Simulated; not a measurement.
# MgTe (Fm-3m): a series of runs

One crystal, MgTe, is run at these levels: PBE; tasks: single point.

Everything below comes from runs of the program. Logs are shortened: lines on timing, memory, paths and dates and some standing lists are left out, and cuts for length are marked.

## Step 1: Starting point

The structure is cubic, space group Fm-3m (No. 225). The conventional cell has a = 5.945 Å, b = 5.945 Å, c = 5.945 Å, α = 90.00°, β = 90.00°, γ = 90.00°. Te (site symmetry m-3m) has 6 Mg at 2.97 Å as nearest neighbours. Mg (site symmetry m-3m) has 6 Te at 2.97 Å as nearest neighbours.

The cell comes from a database or a generator and needn't be the stable form of this composition.

## Step 2: Single point, PBE

The input, input.yaml:

```yaml
crystal:
  lattice:
    - [0.0, 2.97239522, 2.97239522]
    - [2.97239522, 0.0, 2.97239522]
    - [2.97239522, 2.97239522, 0.0]
  atoms:
    - { symbol: Te, position: [0.5, 0.5, 0.5] }
    - { symbol: Mg, position: [0.0, 0.0, 0.0] }
hamiltonian:
  xc: pbe
  pseudopotentials: { kind: paw }
kpoints:
  mp_grid: { grid: [8, 8, 8] }
scf:
  occupations: { method: gaussian, width: 0.021 }
output:
  forces: true
  stress: true
  eigenvalues: true
```

Potentials or basis: built-in PAW.

Launch:

```sh
$ dft run input.yaml --threads 2 --pin off --max-ram 5632MiB --backend cpu --events-out ev --progress --plain --runs-dir out
```

The log of the run:

```text
Warning: RAYON_NUM_THREADS=2 ignored (pool sized by the plan → 2); use --threads N
Engine: dft, aarch64-unknown-linux-gnu
Pseudopotentials: kind: paw
Pseudopotential: Te, paw, valence charge 16, recommended cutoff 420 eV (normal), Te.paw
Pseudopotential: Mg, paw, valence charge 10, recommended cutoff 420 eV (normal), Mg.paw
Functional definition: PBE
  parameter kappa = 0.804
  parameter beta = 0.06672455060314922
  exchange = pbe_x(kappa = kappa, mu = beta*pi^2/3)
  correlation = pbe_c(beta = beta)
Crystal: 2 atoms, lattice volume = 52.523 Å³
Basis set: ecut = 420 eV, 965 PW (Γ), exchange–correlation on 60×60×60 points (8 copies of the dense FFT grid, shifted against one another)
Bands: 17, of which v1, the nominal top of the filled ones, is band 13 counted from 1 (12 counted from 0)
Symmetry: 48 space group operations
Space group: Fm-3m (ITA 225), of the structure as read, at distance tolerance 3.7e-5 Å
k-points: 29 of 512
Non-local potential: Te, projectors of the file, l = 0: 2, l = 1: 2, l = 2: 2, l = 3: 2
Non-local potential: Mg, projectors of the file, l = 0: 3, l = 1: 2, l = 2: 1
PAW form: soft (Blöchl's): semilocal exchange-correlation on the pseudo side does not see the compensation charge
PAW one-centre angular grid: Te, 590 points (default); XC on 64 Gauss nodes
PAW one-centre angular grid: Mg, 110 points (default); XC on 64 Gauss nodes
Initial density: superposition of atomic densities (neutral atoms: chi_scale 0, normalization atom), corrected by the library's trained network
Initial wavefunctions: pseudopotential atomic-orbital guess
Functional: x = pbe(κ = 0.804, μ = 0.2195149727645171), c = pbe(β = 0.06672455060314922)
SCF iter   1: F=—  HF=-8905.394350 eV  |F-HF|=—  |Δ(HF+E_count)|=         —  Δρ=1.49e-3  dr2=1.90e-3  ethr=1.77e-3  ⟨swp⟩=6.0  Hψ=2620  notcnv=0
preconditioner: auto → none  [insulator: Δε(μ)=0.426 eV  Ē_g=9.520 eV  σ=0.021 eV  W_gap=1.00  n_scr=14 (ndim 8)  ℏωp=14.5 eV  f_vac=0.000  D(μ)=0.00/eV (n_scr^D=0)  ε∞_Penn≈3.3]
SCF iter   2: F=—  HF=-8905.392714 eV  |F-HF|=—  |Δ(HF+E_count)|=   1.64e-3  Δρ=6.47e-4  dr2=3.17e-4  ethr=7.29e-6  ⟨swp⟩=2.6  Hψ=1244  notcnv=0
SCF iter   3: F=—  HF=-8905.392789 eV  |F-HF|=—  |Δ(HF+E_count)|=   7.57e-5  Δρ=2.68e-4  dr2=5.19e-5  ethr=1.22e-6  ⟨swp⟩=2.0  Hψ=780  notcnv=0
SCF iter   4: F=—  HF=-8905.392769 eV  |F-HF|=—  |Δ(HF+E_count)|=   2.06e-5  Δρ=1.00e-4  dr2=3.85e-6  ethr=2.00e-7  ⟨swp⟩=2.0  Hψ=754  notcnv=0
iter 5 did not close the SCF: its close was put off for the readings that it lacked (scf_convergence_deferred on its scf_iter line)
SCF iter   5: F=-8905.392773 eV  HF=-8905.392773 eV  |F-HF|=4.16e-8  |Δ(HF+E_count)|=   4.62e-6  Δρ=9.85e-6  dr2=3.09e-8  ethr=1.48e-8  ⟨swp⟩=2.0  Hψ=753  notcnv=0
SCF iter   6: F=-8905.392773 eV  HF=-8905.392773 eV  |F-HF|=2.41e-9  |Δ(HF+E_count)|=   5.36e-8  Δρ=2.39e-6  dr2=3.41e-9  ethr=1.19e-10  ⟨swp⟩=3.0  Hψ=2053  notcnv=0
SCF 1 converged in 6 iterations: F = -8905.392773 eV  dr2 = 3.41e-9
SCF converged after 6 iterations
Free energy (F): -8905.392773 eV
Harris-Foulkes:  -8905.392773 eV  (|F-HF|=2.41e-9)
Internal energy: -8905.392773 eV  (E = F + TS)
E sigma→0 (E₀):  -8905.392773 eV
Fermi energy:    7.920310 eV
--- Per-component energies (eV) ---
  E_band       = -600.438072
  E_kinetic    = 257.218842
  E_local      = -2788.021762  (includes V_loc(G=0)·N_el)
  E_nonlocal   = -214.416172
  E_hartree    = 1348.734728
  E_xc         = -153.789277
  E_vxc        = -142.305947  (∫ρ·V_xc dr)
  E_paw        = -4955.991121  (= ΣΔE_a)
  E_vpaw       = -410.385142  (= ΣTr[D̂ρ^β])
  E_aug_tail   = -0.000232  (compensation charges beyond the density's cutoff)
  E_ewald      = -2399.127781
  E_smearing   = -0.000000  (= −TS)
  E_closure    = 0.000000  (closes the sum)
  Σ components = -8905.392773   (vs F -8905.392773, Δ=0.00e0)
--- Forces (eV/Å), atoms counted from 1 ---
  atom   1  Te     0.00000000    -0.00000000     0.00000000
  atom   2  Mg    -0.00000000     0.00000000     0.00000000
  max |Σ_I F_I| component: 3.50e-29 eV/Å
--- Stress (GPa, compression-positive) ---
        0.730724       0.000000       0.000000
        0.000000       0.730724       0.000000
        0.000000       0.000000       0.730724
  P = ⅓ Tr σ = 0.7307 GPa (7.307 kbar)
--- Band table (eV; the first three rows and the last of 29) ---
  k-point 0: bands = ["-68.4091", "-35.1621", "-35.1621", "-35.1621", "-28.0267", "-28.0267", "-28.0157", "-28.0157", "-28.0157", "-3.7340", "7.6917", "7.6917", "7.6917", "9.8919", "13.7229", "13.7229", "13.7229"]
  k-point 1: bands = ["-68.4091", "-35.1622", "-35.1621", "-35.1621", "-28.0266", "-28.0266", "-28.0156", "-28.0155", "-28.0155", "-3.6046", "6.4801", "7.6010", "7.6010", "10.7769", "13.5461", "13.8816", "13.8816"]
  k-point 2: bands = ["-68.4091", "-35.1626", "-35.1622", "-35.1622", "-28.0265", "-28.0265", "-28.0153", "-28.0149", "-28.0149", "-3.2523", "4.7424", "7.4077", "7.4077", "11.1448", "13.0883", "13.0883", "14.1934"]
  k-point 28: bands = ["-68.4091", "-35.1627", "-35.1627", "-35.1626", "-28.0272", "-28.0258", "-28.0147", "-28.0147", "-28.0128", "-2.2203", "4.4700", "4.4700", "4.9564", "10.9593", "12.9926", "14.1205", "14.1205"]
```

Run time: 0.85 s. Hardware: 2 threads of Arm Neoverse V2, shared host; peak memory 0.3 GiB.

Results:

* Free energy: -8905.3928 eV
* Pressure: 0.7 GPa
* Band gap on the k mesh: 0.46 eV, indirect (least direct gap 2.20 eV)

Caveat: spin-orbit coupling is left out, which moves the levels of the heavy elements.

## Step 3: Single point, PBE

Edit input.yaml of step 2 so:

```diff
@@ -14,3 +14,3 @@
 scf:
-  occupations: { method: gaussian, width: 0.021 }
+  occupations: { method: gaussian, width: 0.022 }
 output:
```

Potentials or basis: built-in PAW.

Launch:

```sh
$ dft run input.yaml --threads 2 --pin off --max-ram 5632MiB --backend cpu --events-out ev --progress --plain --runs-dir out
```

Run time: 0.84 s. Hardware: 2 threads of Arm Neoverse V2, shared host; peak memory 0.3 GiB.

It converged, with:

```yaml
Free_energy: -8905.3928 eV
Pressure: 0.7 GPa
Band_gap_on_the_k_mesh: 0.46 eV, indirect (least direct gap 2.20 eV)
```

Levels at points of the mesh, in eV from the valence-band top:
| k point | band 9 | band 10 | band 11 | band 12 | band 13 | band 14 | band 15 | band 16 | band 17 |
| --- | --- | --- | --- | --- | --- | --- | --- | --- | --- |
| (0.00, 0.00, 0.00) | -35.71 | -11.43 | 0.00 | 0.00 | 0.00 | 2.20 | 6.03 | 6.03 | 6.03 |
| (0.00, 0.00, -0.50) | -35.71 | -10.29 | -4.84 | -0.51 | -0.51 | 3.19 | 4.47 | 4.47 | 6.09 |
| (0.00, -0.50, -0.50) | -35.70 | -9.95 | -4.08 | -1.81 | -1.81 | 0.46 | 3.11 | 10.05 | 10.05 |

Caveat: spin-orbit coupling is left out, which moves the levels of the heavy elements. PBE gaps usually lie below the measured ones, often by a third to a half.

## Step 4: Single point, PBE

Edit input.yaml of step 3 so:

```diff
@@ -14,3 +14,3 @@
 scf:
-  occupations: { method: gaussian, width: 0.022 }
+  occupations: { method: gaussian, width: 0.023 }
 output:
```

Launch:

```sh
$ dft run input.yaml --threads 2 --pin off --max-ram 5632MiB --backend cpu --events-out ev --progress --plain --runs-dir out
```

Wall time 0.91 s (2 threads of Arm Neoverse V2, shared host); peak memory 0.3 GiB.

The run converged. Its results:

- Free energy: -8905.3928 eV
- Pressure: 0.7 GPa
- Band gap on the k mesh: 0.46 eV, indirect (least direct gap 2.20 eV)

Levels at points of the mesh, in eV from the valence-band top:
| k point | band 9 | band 10 | band 11 | band 12 | band 13 | band 14 | band 15 | band 16 | band 17 |
| --- | --- | --- | --- | --- | --- | --- | --- | --- | --- |
| (0.00, 0.00, 0.00) | -35.71 | -11.43 | 0.00 | 0.00 | 0.00 | 2.20 | 6.03 | 6.03 | 6.03 |
| (0.00, 0.00, -0.50) | -35.71 | -10.29 | -4.84 | -0.51 | -0.51 | 3.19 | 4.47 | 4.47 | 6.09 |
| (0.00, -0.50, -0.50) | -35.70 | -9.95 | -4.08 | -1.81 | -1.81 | 0.46 | 3.11 | 10.05 | 10.05 |

Caveat: spin-orbit coupling is left out, which moves the levels of the heavy elements. A k mesh can miss the band edges.

## Step 5: Single point, PBE

Edit input.yaml of step 4 so:

```diff
@@ -14,3 +14,3 @@
 scf:
-  occupations: { method: gaussian, width: 0.023 }
+  occupations: { method: gaussian, width: 0.024 }
 output:
```

Launch:

```sh
$ dft run input.yaml --threads 2 --pin off --max-ram 5632MiB --backend cpu --events-out ev --progress --plain --runs-dir out
```

Run time: 0.83 s. Hardware: 2 threads of Arm Neoverse V2, shared host; peak memory 0.3 GiB.

Results (log left out):

- Free energy: -8905.3928 eV
- Pressure: 0.7 GPa
- Band gap on the k mesh: 0.46 eV, indirect (least direct gap 2.20 eV)

Levels at points of the mesh, in eV from the valence-band top:
```
             k point  band 10  band 11  band 12  band 13  band 14  band 15  band 16  band 17
  (0.00, 0.00, 0.00)   -11.43     0.00     0.00     0.00     2.20     6.03     6.03     6.03
 (0.00, 0.00, -0.50)   -10.29    -4.84    -0.51    -0.51     3.19     4.47     4.47     6.09
(0.00, -0.50, -0.50)    -9.95    -4.08    -1.81    -1.81     0.46     3.11    10.05    10.05
```

Caveat: spin-orbit coupling is left out, which moves the levels of the heavy elements. A hybrid or GW would open this gap; PBE tends to underestimate it.

## Step 6: Summary

| smearing | gap on the mesh (eV) | pressure (GPa) |
| --- | --- | --- |
| gaussian 0.021 eV | 0.46 | 0.7 |
| gaussian 0.022 eV | 0.46 | 0.7 |
| gaussian 0.023 eV | 0.46 | 0.7 |
| gaussian 0.024 eV | 0.46 | 0.7 |

Alike in all rows: task single point; level PBE; potentials or basis built-in PAW; no spin polarisation; cell as given; k mesh 8 × 8 × 8; cutoff (eV) 420.

On the cell as given the gap runs from 0.46 eV (PBE) to 0.46 eV (PBE).

Caveats: spin-orbit coupling is left out, which moves the levels of the heavy elements.

Absolute energies hang on the potentials; compare differences alone.
